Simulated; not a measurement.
Input deck for the program, then the block of the output on the nuclei.

The cell is a Materials Project structure (computed, not necessarily an observed phase), atoms as given.

```yaml
crystal:
  lattice:
    - [4.064159, -4.100554, 0.0]
    - [4.064159, 4.100554, 0.0]
    - [0.0, 0.0, 8.046462]
  atoms:
    - { symbol: Li, position: [0.0, 0.0, 0.0] }
    - { symbol: Li, position: [0.0, 0.0, 0.5] }
    - { symbol: Li, position: [0.68283, 0.31717, 0.25] }
    - { symbol: Li, position: [0.31717, 0.68283, 0.75] }
    - { symbol: H, position: [0.600585, 0.209835, 0.941266] }
    - { symbol: H, position: [0.209835, 0.600585, 0.058734] }
    - { symbol: H, position: [0.209835, 0.600585, 0.441266] }
    - { symbol: H, position: [0.600585, 0.209835, 0.558734] }
    - { symbol: H, position: [0.790165, 0.399415, 0.558734] }
    - { symbol: H, position: [0.399415, 0.790165, 0.058734] }
    - { symbol: H, position: [0.790165, 0.399415, 0.941266] }
    - { symbol: H, position: [0.399415, 0.790165, 0.441266] }
    - { symbol: Br, position: [0.219693, 0.277251, 0.25] }
    - { symbol: Br, position: [0.277251, 0.219693, 0.75] }
    - { symbol: Br, position: [0.722749, 0.780307, 0.25] }
    - { symbol: Br, position: [0.780307, 0.722749, 0.75] }
    - { symbol: O, position: [0.74465, 0.25535, 0.000339] }
    - { symbol: O, position: [0.74465, 0.25535, 0.499661] }
    - { symbol: O, position: [0.25535, 0.74465, 0.500339] }
    - { symbol: O, position: [0.25535, 0.74465, 0.999661] }
kpoints:
  mp_grid: { grid: [4, 4, 3] }
scf:
  occupations: { method: fermi_dirac, width: 0.02 }
hamiltonian:
  xc: r2scan
  pseudopotentials: { kind: paw }
output:
  forces: true
  stress: true
  populations: true
  efg:
    quadrupole_moments_barn: { Li: -0.0401, H: 0.00285783, Br: 0.2579, O: -0.02558 }
    contact_densities: true
  write_density: true
  write_potential: true
  elf: true
  volumetric_format: npy
```

```sh
dft run input.yaml --threads 1 --pin off --max-ram 2560MiB --backend cpu --events-out ev --progress --plain --runs-dir out
```

Of the output, the block on the nuclei alone is shown; the set-up, the SCF iterations, energies, forces and stress are cut. One atom of each set with nearly equal values is shown.

```
--- PAW observables at the nuclei: V_zz in 10²¹ V/m², potentials from the cell's mean, atoms counted from 1 ---
  atom   1  Li V_zz =    -0.198060   η = 0.0348   by run symmetry: allowed   C_q = +0.1920 MHz
            electrostatic potential = -164.901348 V   contact ρ = 93.888507 e/Å³
  atom   3  Li V_zz =    -0.194205   η = 0.0447   by run symmetry: allowed   C_q = +0.1883 MHz
            electrostatic potential = -165.016371 V   contact ρ = 93.929486 e/Å³
  atom   5  H  V_zz =    +3.333543   η = 0.1292   by run symmetry: allowed   C_q = +0.2304 MHz
            electrostatic potential = -34.212777 V   contact ρ = 2.795983 e/Å³
  atom  13  Br V_zz =    +2.089761   η = 0.6901   by run symmetry: allowed   C_q = +13.0317 MHz
            electrostatic potential = -4903.894063 V   contact ρ = 292994.493432 e/Å³
  atom  17  O  V_zz =   -14.086759   η = 0.7505   by run symmetry: allowed   C_q = +8.7130 MHz
            electrostatic potential = -615.776047 V   contact ρ = 2149.985997 e/Å³
```

Hardware: 1 thread of Arm Neoverse V2 (aarch64; 8 cores open to the job, memory cap 2.5 GiB, no GPU), a shared host with a load of 0.4 a core. Wall time 36 s, CPU time 36 s, peak memory 1.1 GiB.

The largest force is 0.6 eV/Å, so the atoms aren't at the calculated equilibrium and relaxing them would move these values. With these PAW files V_zz is typically within 2 to 3 % of all-electron values, but misses above 10 % occur on Li. The lattice is static: at room temperature water may turn and average the couplings of its hydrogen.
